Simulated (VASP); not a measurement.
# Zr2N (P1) in VASP: settings compared, part 2 of 2

VASP 6.6.1.

## 4. Single point, optB86b-vdW, spin-orbit coupling, no magnetisation

INCAR

```
SYSTEM = Zr2N
AGGAC    = 0.0          
ALGO     = Normal         ! electronic algorithm
EDIFF    = 1E-6           ! SCF threshold, eV
ENCUT    = 520            ! plane-wave cutoff, eV
GGA      = MK             ! functional
GGA_COMPAT= .False.      
ISIF     = 2              ! what is computed and relaxed
ISMEAR   = -5             ! smearing method
LASPH    = .True.         ! aspherical terms in the spheres
LCHARG   = .False.        ! write CHGCAR
LMAXMIX  = 4              ! l up to which the mixer works
LORBIT   = 11             ! projections on sites
LREAL    = .False.        ! projectors in reciprocal space
LSORBIT  = .True.         ! spin-orbit coupling
LUSE_VDW = .True.       
LWAVE    = .False.        ! write WAVECAR
MAGMOM   = 0 0 0 0 0 0 0 0 0 0 0 0 0 0 0 0 0 0 ! initial moments
NELM     = 60             ! most SCF steps
PARAM1   = 0.1234       
PARAM2   = 1.0          
PREC     = Accurate       ! precision mode
SIGMA    = 0.05           ! smearing width, eV
```

KPOINTS

```
k-points
0
Gamma
  4 4 6
  0 0 0
```

POSCAR

```
Zr2N
1.0
    5.4130027300      0.0000000000      0.0000000000
    0.0000000000      5.4130027300      0.0000000000
    0.0000000000      0.0000000000      3.3077891900
Zr N
4 2
Cartesian
    1.5345592089      1.6400532191      0.0484161104
    3.8093790192      3.8557792786      0.0661623994
    4.4102006702      1.1157822527      1.6176875345
    1.0235067952      4.3693812167      1.6809357716
    0.1194162532      5.3109730415      3.2055553495
    2.6740071096      2.6035839441      1.5699759832
```

Potentials or basis: VASP PAW PBE potentials, release 54 (Zr_sv, N).

Started as:

```
$ cat potpaw_PBE.54/Zr_sv/POTCAR potpaw_PBE.54/N/POTCAR > POTCAR
$ mpirun -np 1 vasp_ncl > vasp.out
```

OUTCAR:

```text
SYSTEM = Zr2N
   EDIFF = 1E-6
   ENCUT = 520
   GGA = MK
   ISIF = 2
   ISMEAR = -5
   LASPH = .True.
   LORBIT = 11
   LREAL = .False.
   LSORBIT = .True.
   NELM = 60
   PREC = Accurate

 ion  position               nearest neighbor table
   1  0.283  0.303  0.015-   6 2.13   5 2.25   6 2.33   3 3.03   3 3.12   2 3.18   4 3.18   4 3.20
                             4 3.22   4 3.24   3 3.32   3 3.40   2 3.84
   2  0.704  0.712  0.020-   5 2.26   6 2.26   6 2.47   4 3.13   3 3.15   4 3.17   1 3.18   3 3.21
                             3 3.25   4 3.26   4 3.30   3 3.31   1 3.84
   3  0.815  0.206  0.489-   6 2.29   5 2.29   5 2.39   4 2.96   1 3.03   1 3.12   2 3.15   2 3.21
                             2 3.25   2 3.31   1 3.32   1 3.40   4 3.83
   4  0.189  0.807  0.508-   5 2.01   5 2.21   6 2.42   3 2.96   2 3.13   2 3.17   1 3.18   1 3.20
                             1 3.22   1 3.24   2 3.26   2 3.30   3 3.83
   5  0.022  0.981  0.969-   4 2.01   4 2.21   1 2.25   2 2.26   3 2.29   3 2.39
   6  0.494  0.481  0.475-   1 2.13   2 2.26   3 2.29   1 2.33   4 2.42   2 2.47

  LATTYP: Found a simple tetragonal cell.
 ALAT       =     5.4130027300
 C/A-ratio  =     0.6110821211

  Lattice vectors:

 A1 = (   5.4130027300,   0.0000000000,   0.0000000000)
 A2 = (   0.0000000000,   5.4130027300,   0.0000000000)
 A3 = (   0.0000000000,   0.0000000000,   3.3077891900)

Analysis of symmetry for initial positions (statically):
=====================================================================
 Subroutine PRICEL returns:
 Original cell was already a primitive cell.

 Routine SETGRP: Setting up the symmetry group for a
 simple tetragonal supercell.

 Subroutine GETGRP returns: Found  1 space group operations
 (whereof  1 operations were pure point group operations)
 out of a pool of 16 trial point group operations.

The static configuration has the point symmetry C_1 .

Analysis of symmetry for dynamics (positions and initial velocities):
=====================================================================
 Subroutine PRICEL returns:
 Original cell was already a primitive cell.

 Routine SETGRP: Setting up the symmetry group for a
 simple tetragonal supercell.

 Subroutine GETGRP returns: Found  1 space group operations
 (whereof  1 operations were pure point group operations)
 out of a pool of 16 trial point group operations.

[... 1924 lines left out ...]

Total vdW correction in eV:      7.4370231

 Spin-Orbit-Coupling matrix elements

 Ion:    1  E_soc:     -0.1410284
 l=   1
     0.0000000    -0.0227533    -0.0227813
    -0.0227533     0.0000000    -0.0227549
    -0.0227813    -0.0227549     0.0000000
 l=   2
     0.0000000    -0.0001465     0.0000000    -0.0001492    -0.0006105
    -0.0001465     0.0000000    -0.0004422    -0.0001711    -0.0001406
     0.0000000    -0.0004422     0.0000000    -0.0004379     0.0000000
    -0.0001492    -0.0001711    -0.0004379     0.0000000    -0.0001268
    -0.0006105    -0.0001406     0.0000000    -0.0001268     0.0000000
 l=   3
     0.0000000     0.0000000     0.0000000     0.0000000     0.0000000     0.0000000     0.0000000
     0.0000000     0.0000000     0.0000000     0.0000000     0.0000000     0.0000000     0.0000000
     0.0000000     0.0000000     0.0000000     0.0000000     0.0000000     0.0000000     0.0000000
     0.0000000     0.0000000     0.0000000     0.0000000     0.0000000     0.0000000     0.0000000
[... 89 lines left out ...]
 l=   2
     0.0000000     0.0000000     0.0000000     0.0000000     0.0000000
     0.0000000     0.0000000     0.0000000     0.0000000     0.0000000
     0.0000000     0.0000000     0.0000000     0.0000000     0.0000000
     0.0000000     0.0000000     0.0000000     0.0000000     0.0000000
     0.0000000     0.0000000     0.0000000     0.0000000     0.0000000
 l=   3
     0.0000000     0.0000000     0.0000000     0.0000000     0.0000000     0.0000000     0.0000000
     0.0000000     0.0000000     0.0000000     0.0000000     0.0000000     0.0000000     0.0000000
     0.0000000     0.0000000     0.0000000     0.0000000     0.0000000     0.0000000     0.0000000
     0.0000000     0.0000000     0.0000000     0.0000000     0.0000000     0.0000000     0.0000000
     0.0000000     0.0000000     0.0000000     0.0000000     0.0000000     0.0000000     0.0000000
     0.0000000     0.0000000     0.0000000     0.0000000     0.0000000     0.0000000     0.0000000
     0.0000000     0.0000000     0.0000000     0.0000000     0.0000000     0.0000000     0.0000000

 total charge

# of ion       s       p       d       tot
------------------------------------------
    1        2.183   6.015   1.670   9.869
    2        2.178   6.000   1.624   9.802
    3        2.177   5.999   1.670   9.846
    4        2.190   6.022   1.750   9.962
    5        1.257   2.508   0.000   3.765
    6        1.247   2.440   0.000   3.687
--------------------------------------------------
tot         11.232  28.986   6.714  46.932

 magnetization (x)

# of ion       s       p       d       tot
------------------------------------------
    1        0.000  -0.000   0.000   0.000
    2       -0.000  -0.000   0.000   0.000
    3       -0.000  -0.000   0.000   0.000
    4        0.000  -0.000  -0.000  -0.000
    5        0.000   0.000   0.000   0.000
    6        0.000   0.000   0.000   0.000
--------------------------------------------------
tot          0.000   0.000   0.000   0.000

 magnetization (y)

# of ion       s       p       d       tot
------------------------------------------
    1       -0.000   0.000   0.000   0.000
    2        0.000   0.000   0.000   0.000
    3        0.000   0.000   0.000   0.000
    4       -0.000   0.000   0.000   0.000
    5       -0.000  -0.000   0.000  -0.000
    6       -0.000   0.000   0.000   0.000
--------------------------------------------------
tot         -0.000   0.000   0.000   0.000

 magnetization (z)

# of ion       s       p       d       tot
------------------------------------------
    1        0.000  -0.000   0.000   0.000
    2       -0.000   0.000   0.000   0.000
    3       -0.000   0.000   0.000   0.000
    4        0.000  -0.000   0.000   0.000
    5        0.000   0.000   0.000   0.000
    6        0.000   0.000   0.000   0.000
--------------------------------------------------
tot          0.000   0.000   0.000   0.000
```

It took 14 min on 1 thread of AMD EPYC 9R45 (Zen 5), shared host; peak memory 1.3 GiB.

What came out:

- Free energy: -45.7466 eV
- Pressure: 1.8 GPa
- Largest force: 3.186 eV/Å
- Valence electrons inside the program's atomic spheres: Zr 9.87, 9.80, 9.85, 9.96; N 3.77, 3.69

Forces on the atoms (eV/Å):
```
Zr   1.230 -0.099 -1.151
Zr  -0.417 -0.725 -1.018
Zr  -1.519  0.141  0.000
Zr   2.016 -1.999 -1.370
N   -1.700  1.589  2.176
N    0.391  1.093  1.363
```

Stress tensor (GPa, compression positive):
```
 2.42  0.36 -0.79
 0.36  1.43  2.10
-0.79  2.10  1.69
```

Caveat: the PAW data sets were made with another functional, which shifts forces and pressure a little.
